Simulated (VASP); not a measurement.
# AlP: single point with PBE

AlP:

```xyz
4
Lattice="3.8196 0.0000 0.0000 -1.9098 3.3079 0.0000 0.0000 0.0000 6.6041" Properties=species:S:1:pos:R:3 pbc="T T T"
Al    0.0000    2.2053    0.0003
Al    1.9098    1.1026    3.3023
P     0.0000    2.2053    2.4762
P     1.9098    1.1026    5.7783
```

Measurements of this composition are mostly on another form, of space group No. 216.

The cell isn't the ideal one: mode 8 frozen in at +0.000 Å, strain +e along z and -e/2 along x and y +0.0350.

- Program: VASP 6.6.1
- Task: single point
- Functional: PBE
- Potentials or basis: VASP PAW PBE potentials, release 64 (Al, P)
- Cutoff: 520 eV
- k mesh: 9 × 9 × 4
- Occupations: gaussian, width 0.05 eV
- Spin: no spin polarisation
- Dipole correction: no
- Further INCAR settings: ALGO = Normal; EDIFF = 1e-06; NBANDS = 16

| Property | Result |
| --- | --- |
| Pressure | 0.3 GPa |
| Largest force | 0.376 eV/Å |
| Band gap on the k mesh | 2.10 eV, indirect (least direct gap 2.69 eV) |

Forces on the atoms (eV/Å):
```
Al   0.000  0.000  0.376
Al   0.000  0.000  0.376
P    0.000  0.000 -0.376
P    0.000  0.000 -0.376
```

Stress tensor (GPa, compression positive):
```
 3.11  0.00  0.00
 0.00  3.11  0.00
 0.00  0.00 -5.33
```

Levels at points of the mesh, in eV from the valence-band top:
```
           k point  band 6  band 7  band 8  band 9  band 10  band 11
(0.00, 0.00, 0.00)   -0.32    0.00    0.00    2.69     2.77     4.41
(0.00, 0.00, 0.50)   -0.41   -0.41   -0.41    3.45     3.45     4.88
```

Wall time 24 s on 1 thread of Intel(R) Xeon(R) Platinum 8559C (Emerald Rapids), with other jobs on the host, peak memory 0.19 GiB.

Caveat: an odd mesh through Γ misses points on the zone boundary, where band edges often lie.
